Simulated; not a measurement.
**TiGeSb squeezed and stretched**

A database entry relaxed whole under r2SCAN (P4/nmm):

```
Ti Ge Sb
1.0
     3.70225    0.00000    0.00000
     0.00000    3.70225    0.00000
     0.00000    0.00000    8.24190
Ti Ge Sb
2 2 2
Direct
  0.50000 0.00000 0.24697
  0.00000 0.50000 0.75303
  0.00000 0.00000 0.00000
  0.50000 0.50000 0.00000
  0.50000 0.00000 0.61604
  0.00000 0.50000 0.38396
```

The cell was scaled uniformly, its shape held, and the atoms relaxed at each volume with plane-wave PAW DFT (r2SCAN, 500 eV, 9×9×4 Γ-centred mesh, fermi-dirac occupations of width 0.100 eV; no spin, no spin-orbit coupling). One row is withheld.

```csv
volume (Å³/atom),energy over the lowest (meV/atom),pressure (GPa)
17.698,24.7,7.57
18.075,10.4,4.76
18.452,?,?
18.828,0.0,0.00
19.205,2.6,-2.02
19.581,9.7,-3.82
19.958,20.8,-5.43
```

**Question.** Fit the pressures of the other rows to the third-order Birch-Murnaghan form.

**Answer.** With f = [(V₀/V)^(2/3) − 1]/2 and P = 3B₀f(1 + 2f)^(5/2)[1 + 3(B₀′ − 4)f/2], least squares gives V₀ = 18.83 Å³ an atom, B₀ = 106 GPa and B₀′ = 4.5; the rows miss the fit by less than 0.01 GPa. The slope of the energies differs from these pressures by 0.08 GPa, since they are taken to zero smearing while pressures follow the free energy.

**Question.** What does the withheld row hold?

**Answer.** The fit gives 2.25 GPa at 18.452 Å³; the run gave 2.25 GPa and 2.4 meV an atom.

Caveats: the shape of the cell was held, so B₀ is an upper bound where the axes differ in stiffness; 0 K, fixed nuclei; the symmetry was kept, and this need not be the phase that is stable at 0 K; one mesh for all volumes; pressure is positive in compression.

Time and hardware: 8 timed runs behind this (inputs of 6 atoms) took 59 s to 2 min of wall time each (median 80 s), on 2 threads of Arm Neoverse V1. Launch command: `dft run input.yaml --threads 2 --pin off --max-ram 5632MiB --backend cpu --events-out ev --progress --plain --runs-dir out`. The hosts were shared with other jobs. The program was a development build.
